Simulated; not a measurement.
InSb: stiffness from a series of strains

```
CELL_PARAMETERS angstrom
0.00000 3.23910 3.23910
3.23910 0.00000 3.23910
3.23910 3.23910 0.00000
ATOMIC_POSITIONS crystal
In 0.00000 0.00000 0.00000
Sb 0.75000 0.75000 0.75000
```

Atom numbers follow the list: In1, Sb2.

The cell is COD entry 9008853, as deposited and not checked against the literature; nothing was relaxed.

Spin–orbit coupling is left out, though it moves levels of the heavy atoms by tenths of an eV or more.

All numbers below come from an electronic-structure code, DFT, PBEsol, all-electron LAPW, scalar-relativistic.

Numerical set-up: a Γ-centred 9×9×9 k mesh, Fermi–Dirac smearing of 0.05 eV, basis error target 0.25 meV/atom, no spin polarisation.

The strain is applied along the Cartesian axes of the cell as listed (the other components stay zero). Fractional coordinates are held (clamped ions).

σ is the change of stress from the unstrained cell, whose pressure is 0.86 GPa (positive in compression); in σ tension is positive, so slopes are stress–strain coefficients at that pressure. In a metal the k mesh adds noise.

Only quantities that a quadratic follows smoothly over the whole series are listed; rougher ones are left out.

| εzz | σzz (GPa) | σxx (GPa) |
| --- | --- | --- |
| -0.0200 | -1.33 | -0.81 |
| 0.0000 | 0.00 | 0.00 |
| 0.0100 | 0.64 | 0.36 |
| 0.0200 | 1.27 | 0.70 |

**Question.** Fit the series and read off the stiffness at zero strain.

**Answer.** Least-squares fits y = p0 + p1 x + p2 x² to the rows give σzz (GPa): p1 = 65, p2 = -73; σxx (GPa): p1 = 37.7, p2 = -130. So C11 = 65 GPa and C12 = 38 GPa, which gives B = (C11 + 2 C12)/3 = 47 GPa.

**Question.** One run, at εzz = -0.0100, is withheld. Predict its row.

**Answer.** The fits give -0.66, -0.39; the run gave -0.66, -0.39.

Timing: 5 timed runs behind this (inputs of 2 atoms) needed 38 to 44 s of wall time each (median 41 s), on one thread of Intel Xeon Platinum 8488C (Sapphire Rapids). Launch command: `dft run input.yaml --threads 1 --pin off --max-ram 3072MiB --backend cpu --events-out ev --progress --plain --runs-dir out`. The hosts were shared, and the program was a development build.
